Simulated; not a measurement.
# TaInSe2: the cost of one run

Program: an electronic-structure code. Level of theory: DFT PBE, scalar-relativistic, plane waves, PAW. These are calculated values, not measurements.

**1. Starting point**

Symmetry: P-6m2, No. 187, hexagonal system. The conventional cell has a = 3.441 Å, b = 3.441 Å, c = 9.348 Å, α = 90.00°, β = 90.00°, γ = 120.00°. Ta (site symmetry -6m2) has 6 Se at 2.59 Å as nearest neighbours. Around In (site symmetry -6m2) lie 2 Se at 3.02 Å and 6 In at 3.44 Å. Around Se (site symmetry 3m) lie 3 Ta at 2.59 Å and 1 In at 3.02 Å.

Structure file:

```
Ta In Se
1.0
     3.44098    0.00000    0.00000
    -1.72049    2.97998    0.00000
     0.00000    0.00000    9.34790
Ta In Se
1 1 2
Direct
  0.66667 0.33333 0.50000
  0.33333 0.66667 0.00000
  0.33333 0.66667 0.67708
  0.33333 0.66667 0.32292
```

The structure comes from the Materials Project (structure only).

**2. A distortion of lower symmetry**

The change: strain xx, yy, zz, yz, xz, xy = -1.9, -2.7, -1.1, +1.0, -0.1, +0.1 %; atoms moved by 0.03 Å root mean square, at most 0.05 Å.

File input.yaml:

```yaml
crystal:
  lattice:
    - [3.3770114034, 0.0028216029, -0.0034409792]
    - [-1.6860621218, 2.8986118654, 0.0315202437]
    - [-0.009347896, 0.0934789598, 9.2435734609]
  atoms:
    - { symbol: Ta, position: [0.6622465406, 0.3436387842, 0.5007006924] }
    - { symbol: In, position: [0.331857089, 0.6596397664, -0.0015907323] }
    - { symbol: Se, position: [0.3357334031, 0.6682874887, 0.6782824089] }
    - { symbol: Se, position: [0.3368296272, 0.6617673007, 0.3226087007] }
basis:
  ecutwfc: 420
kpoints:
  mp_grid: { grid: [12, 12, 4] }
hamiltonian:
  xc: pbe
scf:
  occupations: { method: gaussian, width: 0.1 }
output:
  forces: true
  stress: true
  eigenvalues: true
```

What time and memory should one allow on 1 thread of an Arm CPU, shared host?

About 68 s, with a peak of 0.85 GiB.
